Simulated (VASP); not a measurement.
# LiHg (Pm-3m) in VASP: relaxation of cell and atoms with r2SCAN

Aim: the relaxation of cell and atoms of LiHg with r2SCAN.

All numbers are computed with VASP 6.6.1; they aren't measurements. Logs are shortened: lines on timing, memory, paths and dates and some standing lists are left out, and cuts for length are marked.

**1. The cell of the first run**

The structure is cubic, space group Pm-3m (No. 221). The conventional cell has a = 3.287 Å, b = 3.287 Å, c = 3.287 Å, α = 90.00°, β = 90.00°, γ = 90.00°. Around Li (site symmetry m-3m) lie 8 Hg at 2.85 Å. Hg (site symmetry m-3m) is surrounded by 8 Li at 2.85 Å.

**2. Relaxation of cell and atoms, r2SCAN**

File POSCAR:

```
LiHg
1.0
    3.2870000000      0.0000000000      0.0000000000
    0.0000000000      3.2870000000      0.0000000000
    0.0000000000      0.0000000000      3.2870000000
Li Hg
1 1
Direct
    0.0000000000      0.0000000000      0.0000000000
    0.5000000000      0.5000000000      0.5000000000
```

File INCAR.step1:

```
PREC = Accurate ; ENCUT = 600
ISMEAR = -1 ; SIGMA = 0.05
LREAL = False ; LASPH = True
NELM = 100 ; GGA = PE
ALGO = Normal ; EDIFF = 1E-4
LWAVE = True ; LCHARG = False
```

File INCAR.step2:

```
PREC = Accurate ; ENCUT = 600
EDIFF = 1E-6 ; ISMEAR = -1
SIGMA = 0.05 ; LREAL = False
LASPH = True ; NELM = 100
ALGO = Normal ; ISIF = 3
LWAVE = False ; LCHARG = False
METAGGA = R2SCAN ; LMIXTAU = True
IBRION = 2 ; NSW = 100
EDIFFG = -0.005 ; ISTART = 1
```

File KPOINTS:

```
regular mesh
0
Gamma
  10 10 10
```

Potentials or basis: VASP PAW PBE potentials, release 64 (Li_sv, Hg).

Command:

```sh
cat potpaw_PBE.64/Li_sv/POTCAR potpaw_PBE.64/Hg/POTCAR > POTCAR
cp INCAR.step1 INCAR
mpirun -np 1 vasp_std > vasp.out
cp INCAR.step2 INCAR
mpirun -np 1 vasp_std > vasp.out
```

OUTCAR:

```text
PREC = Accurate
   ENCUT = 600
   EDIFF = 1E-6
   ISMEAR = -1
   LREAL = False
   LASPH = True
   NELM = 100
   ISIF = 3
   METAGGA = R2SCAN
   IBRION = 2
   NSW = 100
   EDIFFG = -0.005
   ISTART = 1

 ion  position               nearest neighbor table
   1  0.000  0.000  0.000-   2 2.85   2 2.85   2 2.85   2 2.85   2 2.85   2 2.85   2 2.85   2 2.85

   2  0.500  0.500  0.500-   1 2.85   1 2.85   1 2.85   1 2.85   1 2.85   1 2.85   1 2.85   1 2.85

  LATTYP: Found a simple cubic cell.
 ALAT       =     3.2870000000

  Lattice vectors:

 A1 = (   3.2870000000,   0.0000000000,   0.0000000000)
 A2 = (   0.0000000000,   3.2870000000,   0.0000000000)
 A3 = (   0.0000000000,   0.0000000000,   3.2870000000)

Analysis of symmetry for initial positions (statically):
=====================================================================
 Subroutine PRICEL returns:
 Original cell was already a primitive cell.

 Routine SETGRP: Setting up the symmetry group for a
 simple cubic supercell.

 Subroutine GETGRP returns: Found 48 space group operations
 (whereof 48 operations were pure point group operations)
 out of a pool of 48 trial point group operations.

The static configuration has the point symmetry O_h .

Analysis of symmetry for dynamics (positions and initial velocities):
=====================================================================
 Subroutine PRICEL returns:
 Original cell was already a primitive cell.

 Routine SETGRP: Setting up the symmetry group for a
 simple cubic supercell.

 Subroutine GETGRP returns: Found 48 space group operations
 (whereof 48 operations were pure point group operations)
 out of a pool of 48 trial point group operations.

The dynamic configuration has the point symmetry O_h .

 Subroutine INISYM returns: Found 48 space group operations
 (whereof 48 operations are pure point group operations),
 and found     1 'primitive' translations

----------------------------------------------------------------------------------------

                                     Primitive cell

  volume of cell :      35.5140

  direct lattice vectors                    reciprocal lattice vectors
     3.287000000  0.000000000  0.000000000     0.304228780  0.000000000  0.000000000
     0.000000000  3.287000000  0.000000000     0.000000000  0.304228780  0.000000000
     0.000000000  0.000000000  3.287000000     0.000000000  0.000000000  0.304228780

  length of vectors
     3.287000000  3.287000000  3.287000000     0.304228780  0.304228780  0.304228780

  position of ions in fractional coordinates (direct lattice)
     0.000000000  0.000000000  0.000000000
     0.500000000  0.500000000  0.500000000

  ion indices of the primitive-cell ions
   primitive index   ion index
                 1           1
                 2           2

----------------------------------------------------------------------------------------

 KPOINTS: regular mesh

Automatic generation of k-mesh.
 Grid dimensions read from file:
 generate k-points for:   10   10   10

 Generating k-lattice:

  Cartesian coordinates                     Fractional coordinates (reciprocal lattice)
     0.030422878  0.000000000  0.000000000     0.100000000  0.000000000  0.000000000
     0.000000000  0.030422878  0.000000000     0.000000000  0.100000000  0.000000000
     0.000000000  0.000000000  0.030422878     0.000000000  0.000000000  0.100000000

  Length of vectors
     0.030422878  0.030422878  0.030422878

  Shift w.r.t. Gamma in fractional coordinates (k-lattice)
     0.000000000  0.000000000  0.000000000

 Subroutine IBZKPT returns following result:
 ===========================================

 Found     56 irreducible k-points:

 Following reciprocal coordinates:
            Coordinates               Weight
[... 57 lines left out ...]
   EFERMI =   0.00;   METHOD = LEGACY
   ISMEAR =    -1;   SIGMA  =   0.05  broadening in eV -4-tet -1-fermi 0-gaus
   EFERMI_NEDOS =   21; number of points for ismear=-14 and -15
   IALGO  =     38    algorithm
   IMIX   =      4    mixing-type and parameters
     AMIX     =   0.40;   BMIX     =  1.00
     AMIX_MAG =   1.60;   BMIX_MAG =  1.00
  volume/ion in A,a.u.               =      17.76       119.83
  Fermi-wavevector in a.u.,A,eV,Ry     =   1.228303  2.321156 20.527497  1.508728
  Thomas-Fermi vector in A             =   2.363234
   LORBIT       =      0    0 simple, 1 ext, 2 COOP (PROOUT), +10 PAW based schemes
   METAGGA = R2SCAN    functional components
   LHFCALC =     F    Hartree Fock is set to
   AEXX    =    0.0000 exact exchange contribution
   IVDW    =     0    specifies the selected vdW correction
   LEPSILON=     F    determine dielectric tensor
   LRPA    =     F    only Hartree local field effects (RPA)
 conjugate gradient relaxation of ions
 non-spin polarized calculation
  energy-cutoff  :      600.00
  volume of cell :       35.51
 maximum number of plane-waves:      1213
 NGX is ok and might be reduce to    28
   NGX = 13   NGY = 13   NGZ = 13

--------------------------------------- Ionic step        1  -------------------------------------------

 number of electron      15.0000002 magnetization

 Free energy of the ion-electron system (eV)
  ---------------------------------------------------
  ext. energy  EPLUGINS =         0.00000000
  ---------------------------------------------------
  free energy    TOTEN  =       -52.55168723 eV

  energy without entropy =      -52.54857000  energy(sigma->0) =      -52.55012862

------------------------ aborting loop because EDIFF is reached ----------------------------------------

  FORCE on cell =-STRESS in cart. coord.  units (eV):
  Direction    XX          YY          ZZ          XY          YZ          ZX
  --------------------------------------------------------------------------------------
  -------------------------------------------------------------------------------------
  Total        0.0109198      0.0109198      0.0109198     -0.0000000     -0.0000000      0.0000000
  in kB        0.4926343      0.4926343      0.4926343     -0.0000000     -0.0000000      0.0000000
  external PRESSURE =       0.4926343 kB  Pullay stress =       0.0000000 kB

 VOLUME and BASIS-vectors are now :
 -----------------------------------------------------------------------------
  energy-cutoff  :      600.00
  volume of cell :       35.51
      direct lattice vectors                 reciprocal lattice vectors
     3.287000000  0.000000000  0.000000000     0.304228780  0.000000000  0.000000000
     0.000000000  3.287000000  0.000000000     0.000000000  0.304228780  0.000000000
     0.000000000  0.000000000  3.287000000     0.000000000  0.000000000  0.304228780

 POSITION                                       TOTAL-FORCE (eV/Angst)
 -----------------------------------------------------------------------------------
      0.00000      0.00000      0.00000         0.000000      0.000000      0.000000
      1.64350      1.64350      1.64350         0.000000      0.000000      0.000000
 -----------------------------------------------------------------------------------
    total drift:                                0.000000      0.000000      0.000000

  FREE ENERGIE OF THE ION-ELECTRON SYSTEM (eV)
  ---------------------------------------------------
  free  energy   TOTEN  =       -52.5516872297 eV

  energy  without entropy=      -52.5485700011  energy(sigma->0) =      -52.55012862

--------------------------------------- Ionic step        2  -------------------------------------------

 number of electron      15.0000002 magnetization

 Free energy of the ion-electron system (eV)
  ---------------------------------------------------
  ext. energy  EPLUGINS =         0.00000000
  ---------------------------------------------------
  free energy    TOTEN  =       -52.55169666 eV

  energy without entropy =      -52.54857978  energy(sigma->0) =      -52.55013822

 E-fermi :   2.9828     XC(G=0): -10.7346

 val. band max:        2.7621839314   @ k =   0.5000   0.3000   0.3000
 cond. band min:       3.0267126212   @ k =   0.5000   0.5000   0.4000
 fundamental gap:      0.2645286898
 Fermi energy:         2.9827508964

 k-point     1 :       0.0000    0.0000    0.0000
  band No.  band energies     occupation
      1     -45.2033      2.00000
      2      -5.7222      2.00000
      3      -5.4430      2.00000
      4      -5.4430      2.00000
      5      -4.2025      2.00000
      6      -4.2025      2.00000
      7      -4.2025      2.00000
      8       8.5023      0.00000
      9       8.5023      0.00000
     10       8.5023      0.00000
     11      13.6863      0.00000
[... 309 lines left out ...]
 k-point    24 :       0.3000    0.1000    0.1000
  band No.  band energies     occupation
      1     -45.2006      2.00000
      2      -5.2456      2.00000
      3      -5.2200      2.00000
      4      -4.5971      2.00000
      5      -4.5597      2.00000
      6      -4.2624      2.00000
      7      -3.7450      2.00000
      8       3.6094      0.00001
      9       9.0971      0.00000
     10       9.4161      0.00000
     11      14.5619      0.00000

 [... further k-points ...]

------------------------ aborting loop because EDIFF is reached ----------------------------------------

  FORCE on cell =-STRESS in cart. coord.  units (eV):
  Direction    XX          YY          ZZ          XY          YZ          ZX
  --------------------------------------------------------------------------------------
  -------------------------------------------------------------------------------------
  Total        0.0052999      0.0052999      0.0052999      0.0000000     -0.0000000      0.0000000
  in kB        0.2389100      0.2389100      0.2389100      0.0000000     -0.0000000      0.0000000
  external PRESSURE =       0.2389100 kB  Pullay stress =       0.0000000 kB

 VOLUME and BASIS-vectors are now :
 -----------------------------------------------------------------------------
  energy-cutoff  :      600.00
  volume of cell :       35.54
      direct lattice vectors                 reciprocal lattice vectors
     3.287865793 -0.000000000  0.000000000     0.304148668  0.000000000  0.000000000
    -0.000000000  3.287865793 -0.000000000     0.000000000  0.304148668  0.000000000
    -0.000000000 -0.000000000  3.287865793    -0.000000000  0.000000000  0.304148668

 POSITION                                       TOTAL-FORCE (eV/Angst)
 -----------------------------------------------------------------------------------
      0.00000      0.00000      0.00000         0.000000      0.000000      0.000000
      1.64393      1.64393      1.64393        -0.000000     -0.000000      0.000000
 -----------------------------------------------------------------------------------
    total drift:                                0.000000      0.000000      0.000000

  FREE ENERGIE OF THE ION-ELECTRON SYSTEM (eV)
  ---------------------------------------------------
  free  energy   TOTEN  =       -52.5516966560 eV

  energy  without entropy=      -52.5485797834  energy(sigma->0) =      -52.55013822

 reached required accuracy - stopping structural energy minimisation
```

Wall time 96 s (1 thread of Intel Xeon Platinum 8488C (Sapphire Rapids), shared host); peak memory 0.18 GiB.

Results:

| Item | Value |
| --- | --- |
| Free energy | -52.5517 eV |
| Relaxed volume | 17.77 Å³/atom |
| Relaxed cell | a = 3.288 Å, b = 3.288 Å, c = 3.288 Å, α = 90.00°, β = 90.00°, γ = 90.00° |
| Space group after relaxing (to 0.05 Å) | Pm-3m (No. 221) |
| Energy gained by relaxing | 0.0 meV/atom |
| Ionic steps | 2 |
| Pressure after relaxing | 0.0 GPa |
| Band gap on the k mesh | none (metal or under the smearing width) |

Final structure:
```
Li Hg
1.0
     3.28787    0.00000    0.00000
     0.00000    3.28787    0.00000
     0.00000    0.00000    3.28787
Li Hg
1 1
Direct
  0.00000 0.00000 0.00000
  0.50000 0.50000 0.50000
```

Levels at points of the mesh, in eV from the Fermi level:
```csv
k point,band 5,band 6,band 7,band 8,band 9,band 10
"(0.00, 0.00, 0.00)",-7.19,-7.19,-7.19,5.52,5.52,5.52
"(0.50, 0.00, 0.00)",-7.64,-7.14,-4.93,-2.59,9.71,9.71
"(0.50, 0.50, 0.00)",-7.55,-6.72,-2.01,-1.14,-1.14,5.92
"(0.50, 0.50, 0.50)",-6.69,-6.69,1.09,2.38,2.38,2.38
```

Caveat: the cutoff is under 1.25 times the usual one of these potentials, so pressure, stress and relaxed cells hold a basis-set (Pulay) error; the PAW data sets were made with another functional, which shifts forces and pressure a little.
